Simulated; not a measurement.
The computed numbers are results of PBEsol, scalar-relativistic (no spin polarisation) in a plane-wave PAW code at 420 eV, Γ-centred 8×8×8 mesh, 0.05 eV Gaussian smearing. The datasets are the program's generated set soft_2.

A compound X3N has these computed properties.

| Property | Result |
| --- | --- |
| Space group | Pm-3m (No. 221) |
| Conventional cell | a = 4.699 Å, b = 4.699 Å, c = 4.699 Å, α = 90.00°, β = 90.00°, γ = 90.00° |
| Volume | 25.94 Å³/atom |
| Band gap | zero (semimetal) |
| Density of states at the Fermi level | about 0.02 states/(eV·atom) (so small a value isn't resolved on this mesh) |
| Formation energy from the elements (0 K, uncorrected) | 0.23 eV/atom (unstable against the elements) |
| Bulk modulus (Birch–Murnaghan) | 23 GPa |
| Pressure derivative B0′ | 4.3 |

Sites: X on 3d, N on 1a.

Task: Which element is X?
A. Mg
B. F
C. Al
D. Na

Result: D. X is Na, so the compound is Na3N.

The chain of runs began from a measured cell (COD), expanded in volume.

Cost: 5 of the runs behind this (PBEsol single point; inputs of 4 atoms) needed 1 to 6 s of wall time each (median 1.2 s), on 4 threads (processor not recorded). The program was a development build.
